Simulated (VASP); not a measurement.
Write the native input for VASP 6.6.1 that does the following.

- Task: dielectric tensor
- Functional: PBEsol
- Potentials or basis: VASP PAW PBE potentials, release 64 (Ga_d, As)
- Cutoff: 600 eV
- k mesh: 15 × 15 × 7
- Occupations: gaussian, width 0.03 eV
- Spin: no spin polarisation
- Monkhorst-Pack mesh: no
- Further INCAR settings: ALGO = Normal; EDIFF = 1e-08

The structure of GaAs lies in POSCAR:

```
GaAs                                    
1.0
    3.9909371739     -0.0000000000      0.0000000000
   -1.9954685870      3.4562529776     -0.0000000000
    0.0000000000      0.0000000000      6.5798743279
  Ga              As            
     2     2
Direct
     0.3333333300000021    0.6666666699999979    0.0000186551987946
     0.6666666699999979    0.3333333300000021    0.5000186551987946
     0.3333333300000021    0.6666666699999979    0.3739813448012077
     0.6666666699999979    0.3333333300000021    0.8739813448012077
```

Measurements of this composition are mostly on another form, of space group No. 216.

One way to write it, as run:

INCAR

```
SYSTEM = GaAs
  PREC = Accurate
  ENCUT = 600
  EDIFF = 1E-8
  ISMEAR = 0
  SIGMA = 0.03
  LREAL = .False.
  LASPH = .True.
  NELM = 80
  ALGO = Normal
  ISIF = 2
  LWAVE = .False.
  LCHARG = .False.
  GGA = PS
  LEPSILON = .True.
  KPAR = 2
```

KPOINTS

```
Automatic mesh
0
Gamma
  15 15 7
  0 0 0
```

Potentials or basis: VASP PAW PBE potentials, release 64 (Ga_d, As).

Command:

```console
$ cat potpaw_PBE.64/Ga_d/POTCAR potpaw_PBE.64/As/POTCAR > POTCAR
$ mpirun -np 2 vasp_std > vasp.out
```

Results of the run:

| Quantity | Value |
| --- | --- |
| Band gap on the k mesh | 0.43 eV, direct |
| Electronic dielectric tensor (diagonal) | 16.41, 16.41, 14.72 |
| Born charges (mean of the diagonal) | Ga +2.04; As -2.04 e |

Caveat: the gap is small at this level, which inflates the dielectric constant; an odd mesh through Γ misses points on the zone boundary, where band edges often lie.

Run time: 18 min on 2 MPI ranks on Intel(R) Xeon(R) 6975P-C (Granite Rapids), on a shared host, peak memory 2 GiB a rank.
